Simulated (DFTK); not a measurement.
The system is TaC.

```
Ta C
1.0
     0.00000    2.22300    2.22300
     2.22300    0.00000    2.22300
     2.22300    2.22300    0.00000
Ta C
1 1
Direct
  0.00000 0.00000 0.00000
  0.50000 0.50000 0.50000
```

Base run:

- Program: DFTK 0.8.2
- Functional: PBEsol
- Potentials or basis: SG15 1.2 (PBE)
- Cutoff: 1225 eV
- k mesh: 10 × 10 × 10
- Occupations: fermi-dirac, width 0.05 eV
- Spin: no spin polarisation

Its results: band gap on the k mesh none (metal or under the smearing width); pressure -2.4 GPa.

Task: After a change of settings the same cell gave: band gap on the k mesh none (metal or under the smearing width); pressure 13.3 GPa. Which change was it?
A. functional from PBEsol to PBE; potentials or basis from SG15 1.2 (PBE) to dojo.nc.sr.pbe.v0_4_1.standard.upf (PBE); cutoff from 1225 eV to 1116 eV; valence electrons from 31 to 17
B. functional from PBEsol to BLYP
C. functional from PBEsol to PBE
D. potentials or basis from SG15 1.2 (PBE) to dojo.nc.sr.pbesol.v0_4_1.standard.upf (PBEsol); cutoff from 1225 eV to 1116 eV; valence electrons from 31 to 17

Result: B.

BLYP binds less tightly than PBEsol, so the same cell stands under more pressure.

Caveats: the potentials were made for another functional, which shifts forces and pressure.

Time and hardware: 9 timed runs behind this (inputs of 2 atoms) took 86 s to 2.6 min of wall time each (median 2.5 min), on one thread of various AMD EPYC processors. For example: PBE single point (2 runs), 86 s to 2.5 min each; PBEsol single point (2 runs), 2.3 to 2.5 min each; BLYP single point, 2.5 min; RPBE single point, 2.6 min. Each time covers all that its run computed. The hosts were shared with other jobs.
